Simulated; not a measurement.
**LaHg: how the settings move a single-point run**

How sensitive is a single-point run of LaHg to its settings? A reference run comes first, then one run with altered input.

Computed with an electronic-structure code (reference: DFT, PBE, PAW with the program's default frozen-core files, scalar-relativistic, unless a step's input says otherwise).

### Step 1. The starting structure

Symmetry: P4/mmm, No. 123, tetragonal system. The conventional cell has a = 3.779 Å, b = 3.779 Å, c = 3.837 Å, α = 90.00°, β = 90.00°, γ = 90.00°. Around La (site symmetry 4/mmm) lie 8 Hg at 3.29 Å and 6 La at 3.78 to 3.84 Å. Around Hg (site symmetry 4/mmm) lie 8 La at 3.29 Å and 6 Hg at 3.78 to 3.84 Å.

Coordinates:

```
La Hg
1.0
     3.77944    0.00000    0.00000
     0.00000    3.77944    0.00000
     0.00000    0.00000    3.83700
La Hg
1 1
Cartesian
  1.8897 1.8897 1.9185
  0.0000 0.0000 0.0000
```

### Step 2. Baseline

Input file input.yaml:

```yaml
crystal:
  lattice:
    - [3.779445, 0.0, 0.0]
    - [0.0, 3.779445, 0.0]
    - [0.0, 0.0, 3.837]
  atoms:
    - { symbol: La, position: [0.5, 0.5, 0.5] }
    - { symbol: Hg, position: [0.0, 0.0, 0.0] }
kpoints:
  mp_grid: { grid: [11, 11, 11] }
scf:
  occupations: { method: fermi_dirac, width: 0.08 }
hamiltonian:
  xc: pbe
  pseudopotentials: { kind: paw }
output:
  forces: true
  stress: true
  eigenvalues: true
  efg: { contact_densities: true }
  write_density: true
  write_potential: true
  elf: true
  volumetric_format: npy
```

On the command line:

```console
> dft run input.yaml --threads 1 --pin off --max-ram 2048MiB --backend cpu --events-out ev --progress --plain --runs-dir out
```

### Step 3. Variant: chi_scale 0.0

Changes to input.yaml since step 2:

```diff
@@ -12,2 +12,3 @@
   occupations: { method: fermi_dirac, width: 0.08 }
+  initial_density: { chi_scale: 0.0 }
 hamiltonian:
@@ -20,5 +21 @@
   efg: { contact_densities: true }
-  write_density: true
-  write_potential: true
-  elf: true
-  volumetric_format: npy
```

Q: Predict the outcome of this session. Wanted: for each run, ending; energy change; pressure; gap; force.

The runs gave:

```tsv
run	ending	energy change	pressure (GPa)	gap (eV)	force (eV/Å)	cycles	time
reference	converged	0	5.6	0.00	0.00	6	14 s
1: chi_scale 0.0	converged	0.0 meV/atom	5.6	0.00	0.00	8	13 s
```

Times don't compare one to one where runs were asked for different outputs or read a saved state (see the inputs); cycles may leave out searches for a lower state.

Residual by cycle in the longest SCF loop of each run; runs are numbered as in the table. The quantity is the density residual dr2, in eV.

```tsv
cycle	reference	run 1
1	3.7e-4	1.93
2	1.6e-4	0.299
3	8.8e-6	0.0202
4	1.0e-6	7.5e-4
5	1.1e-7	4.8e-5
6	5.4e-9	2.7e-6
7	-	1.9e-7
8	-	6.4e-9
```

What this shows: With the changed start the energy agrees within 0.5 meV/atom.

Timing: of two timed runs behind this (inputs of 2 atoms), the shorter took 13 s of wall time and the longer 14 s, on one thread of Arm Neoverse V1. The hosts were shared, so the times are rough. The program was a development build.
